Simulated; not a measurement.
Runs of the program on LaSe. Symmetry: Fm-3m, No. 225, cubic system. The conventional cell has a = 6.060 Å, b = 6.060 Å, c = 6.060 Å, α = 90.00°, β = 90.00°, γ = 90.00°. Around La (site symmetry m-3m) lie 6 Se at 3.03 Å. Se (site symmetry m-3m) has 6 La at 3.03 Å as nearest neighbours.

```csv
task,level,spin,cell,k mesh,points for each segment of the path,gap on the mesh (eV),pressure (GPa)
band structure,revPBE,off,as given,8 × 8 × 8,14,none,3.0
band structure,PBEsol,off,as given,8 × 8 × 8,14,none,-1.4
relaxation of cell and atoms,LDA,off,relaxed,8 × 8 × 8,-,-,0.0
band structure,LDA,"SOC, no magnetisation",as given,6 × 6 × 6,14,none,(a)
band structure,PBEsol,"SOC, no magnetisation",as given,6 × 6 × 6,14,none,-1.6
```

Alike in all rows: potentials or basis built-in PAW; cutoff (eV) 420; smearing fermi-dirac 0.05 eV.

Task: Estimate the missing entries.

Result: (a) -3.2.

Caveats: the PAW data sets come from PBE, with cores solved anew for the run's functional, which leaves a small shift of forces and pressure; spin-orbit coupling is left out, which moves the levels of the heavy elements (some runs); the plane-wave basis is chosen anew once the cell has moved, so the energies of steps on either side of that aren't comparable (some runs).

A k mesh can miss the band edges, and rows without SOC leave out spin-orbit coupling on La, Se.

A gap of «none» marks a metal or a gap under the smearing width.

Runs at the PBE level aren't shown here.

Wall-clock times with 2 atoms in the input: revPBE band structure, 1.2 s; PBEsol band structure, 1.3 s; LDA cell relaxation, 2.3 s; LDA band structure with spin-orbit coupling, 8.9 s; PBEsol band structure with spin-orbit coupling, 14 s. They ran on 2 threads of Intel Xeon 6975P-C (Granite Rapids). Each time covers all that its run computed. The hosts were shared with other jobs. The program was a development build.
